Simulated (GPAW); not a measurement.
**Si: equation of state with BLYP+D4**

Si:

```
Si
1.0
     0.00000    2.72185    2.72185
     2.72185    0.00000    2.72185
     2.72185    2.72185    0.00000
Si
2
Direct
  0.50000 0.50000 0.50000
  0.75000 0.75000 0.75000
```

* Program: GPAW 26.7.0
* Task: equation of state
* Functional: BLYP
* Dispersion: D4
* Potentials or basis: PAW data sets generated in the run's folder for this functional
* Cutoff: 600 eV
* Basis: pw
* k mesh: 8 × 8 × 8
* Occupations: fermi-dirac, width 0.05 eV
* Spin: no spin polarisation
* Eigensolver: davidson
* Maxiter: 150
* Eos scales: [0.94, 0.96, 0.98, 1.0, 1.02, 1.04, 1.06]

```json
{
 "Equilibrium volume": "19.97 Å³/atom",
 "Bulk modulus": "89 GPa",
 "Pressure derivative of the bulk modulus": "5.4 (rough: it moves with the points fitted)"
}
```

Energy against volume, from the lowest point:
| volume (Å³/atom) | energy (meV/atom) |
| --- | --- |
| 18.955 | 15.45 |
| 19.358 | 5.03 |
| 19.761 | 0.08 |
| 20.165 | 0.00 |
| 20.568 | 4.23 |
| 20.971 | 12.22 |
| 21.375 | 23.41 |

It took 45 s on 1 thread of AMD EPYC 7B13 (Zen 3), with other jobs on the host, peak memory 0.23 GiB.
